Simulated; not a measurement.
Here are 3 structures of AgNbO₃, each relaxed with r2SCAN. Computed values for non-magnetic cells; some structures come from databases, others from prototypes and may be hypothetical.

- cubic perovskite: space group Pm-3m (No. 221), cubic; conventional cell a = 3.961 Å, 12.43 Å³ an atom. Ag has 12 O at 2.80 Å; Nb has 6 O at 1.98 Å; O has 2 Nb at 1.98 Å and 4 Ag at 2.80 Å.
- database Cmcm (20 atoms): the symmetry is Cmcm (No. 63, orthorhombic); conventional cell a = 7.806 Å, b = 7.871 Å, c = 7.884 Å, 12.11 Å³ an atom. Nb is surrounded by 6 O at 1.99 Å; Ag is surrounded by 4 O at 2.41–2.51 Å; Ag is surrounded by 6 O at 2.56–2.65 Å; O is surrounded by 2 Nb at 1.99 Å and 2 Ag at 2.56 Å; O is surrounded by 2 Nb at 1.99 Å and 1 Ag at 2.41 Å; O is surrounded by 2 Nb at 1.99 Å and 2 Ag at 2.51–2.65 Å.
- database P4/mbm (10 atoms): space group P4/mbm (No. 127), tetragonal; a = 5.535 Å, c = 3.967 Å in the conventional setting, 12.15 Å³ an atom. Nb has 6 O at 1.98–1.99 Å; Ag has 4 O at 2.53 Å; O has 2 Nb at 1.98 Å; O has 2 Nb at 1.99 Å and 2 Ag at 2.53 Å.

(1) Which is lowest in energy with r2SCAN, and by how much?

(2) Does the order change among the functionals that relaxed these cells?

(3) What gaps does HSE06 give on these cells?

(4) What gaps does PBE give on these cells?

## Answers

(1) With r2SCAN the two lowest, database Cmcm (20 atoms) and database P4/mbm (10 atoms), differ by 2 meV an atom, less than the 3 meV that these k meshes can be trusted to. Other structures, not computed here, could lie lower. In meV an atom: database Cmcm (20 atoms), 0; database P4/mbm (10 atoms), 2; cubic perovskite, 20.

(2) It can't be told. With PBE the lowest cells aren't resolved. PBE: cubic perovskite 16, database Cmcm (20 atoms) 0, database P4/mbm (10 atoms) 2 meV an atom.

(3) cubic perovskite: 2.70 i (M → X); database Cmcm (20 atoms): 2.42 d (Y); database P4/mbm (10 atoms): 2.35 d (M) (eV; d direct, i indirect).

(4) cubic perovskite: 1.45 i (M → X); database Cmcm (20 atoms): 1.11 d (Y); database P4/mbm (10 atoms): 1.06 d (M) (eV; d direct, i indirect).

Spin-orbit coupling is left out.

The meshes of the hybrids are coarse, so their gaps aren't converged to the digits shown.

Time and hardware: 20 timed runs behind this (inputs of 5 to 20 atoms) needed 1.9 s to 2.6 min of wall time each (median 19 s), on 2 to 4 threads of AMD EPYC 7R13 (Zen 3) or Intel Xeon Platinum 8259CL (Skylake/Cascade Lake), plus one NVIDIA H100 GPU for 8 of the runs. Among them: PBE band structure (3 runs), 1.9 to 16 s each on 2 to 4 threads, plus one NVIDIA H100 GPU for one of the runs; HSE06 single point (3 runs), 38 s to 2.3 min each on 2 to 4 threads, plus one NVIDIA H100 GPU for 2 of the runs. This isn't a like-for-like benchmark. The hosts were shared with other jobs. The program was a development build.
